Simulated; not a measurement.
GaN: a prediction, then the measurements

All numbers below come from DFT r2SCAN, scalar-relativistic, plane waves, PAW.

Settings: cutoff 500 eV, Γ-centred mesh 12×12×6 on the computed 4-atom cell, Gaussian smearing of 0.02 eV; no spin polarisation.

Relaxed structure, symmetry kept:

```yaml
crystal:
  lattice:
    - [3.18310, 0.00000, 0.00000]
    - [-1.59155, 2.75664, 0.00000]
    - [0.00000, 0.00000, 5.18360]
  atoms:
    - { symbol: Ga, position: [0.33333, 0.66667, 0.99911] }
    - { symbol: Ga, position: [0.66667, 0.33333, 0.49911] }
    - { symbol: N, position: [0.33333, 0.66667, 0.37589] }
    - { symbol: N, position: [0.66667, 0.33333, 0.87589] }
```

```json
{
  "Space group": "P6_3mc (No. 186)",
  "Volume per atom": "76.7 bohr³",
  "Formation energy from the elements' standard states (uncorrected)": "-0.654 eV/atom",
  "Generalised Kohn–Sham band gap": "2.35 eV, direct at Γ",
  "Löwdin character of the top 1 eV of the valence band": "N 2p 88 %, Ga 4p 7 %",
  "Löwdin character of the lowest 1 eV of the conduction band": "N 2s 38 %, Ga 4s 37 %, N 2p 15 %, Ga 4p 9 %",
  "Electron masses at the edge by Cartesian direction of the standard setting (m_e; degenerate bands sorted by energy; no spin-orbit coupling)": "x: 0.19; y: 0.19; z: 0.17",
  "Hole masses at the edge by Cartesian direction of the standard setting (m_e; degenerate bands sorted by energy; no spin-orbit coupling)": "x: 2.2, 0.19; y: 2.2, 0.19; z: 2.0, 2.0",
  "Bulk modulus": "197 GPa",
  "Its pressure derivative": "4.3",
  "Bader charges (e)": "Ga (2 in the cell) 1.66, N (2 in the cell) -1.66"
}
```

**Measured values to compare with.**

“Vacancy defect in bulk and at (10\overline10) surface of GaN: A combined first-principles theoretical and experimental analysis”, 2017, arxiv:1710.05670 quotes, for a bulk crystal of GaN: lattice constant a 3.189 Å; lattice constant c 5.186 Å.

From “Studying electronic properties in GaN without electrical contacts using γ-γ vs e−-γ Perturbed Angular Correlations”, 2019, pmc:6823545, for a bulk crystal of GaN: band gap 3.503 ± 0.005 eV (direct).

A measured lattice constant a of GaN is 3.189 Å (quoted in the paper above); the calculated 3.183 Å misses it by -0.2 %. 2 values of this kind are on record in papers (3.186 to 3.189 Å); this one was drawn at random among those near their median. Measured lattice constant c of GaN: 5.186 Å (quoted in the paper above). This calculation gives 5.184 Å (0.0 %). 2 values of this kind are on record in papers (5.186 to 5.189 Å); this one was drawn at random among those near their median. The calculation is for 0 K without zero-point motion. Against the measured band gap of GaN, 3.503 eV (direct; quoted in the paper above), the calculated 2.35 eV is off by -1.15 eV. Kohn–Sham gaps of semilocal functionals fall short of measured ones as a rule; spin-orbit coupling, left out here, would usually lower the calculated gap of a compound with heavy elements.

Time and hardware: 9 of the runs behind this (inputs of 2 to 4 atoms) needed 16 s to 1.8 min of wall time each (median 40 s), on one thread of AMD EPYC 7R43 (Zen 3), where recorded. Among them: r2SCAN fixed-volume relaxation (4 runs), 33 to 40 s each; r2SCAN single point, 1.7 min; r2SCAN cell relaxation, 1.8 min. Launch command of the longest: `dft run input.yaml --threads 1 --pin off --max-ram 2560MiB --backend cpu --events-out ev --progress --plain --runs-dir out`. Each time covers all that its run computed. Some hosts were shared with other jobs. The program was a development build.
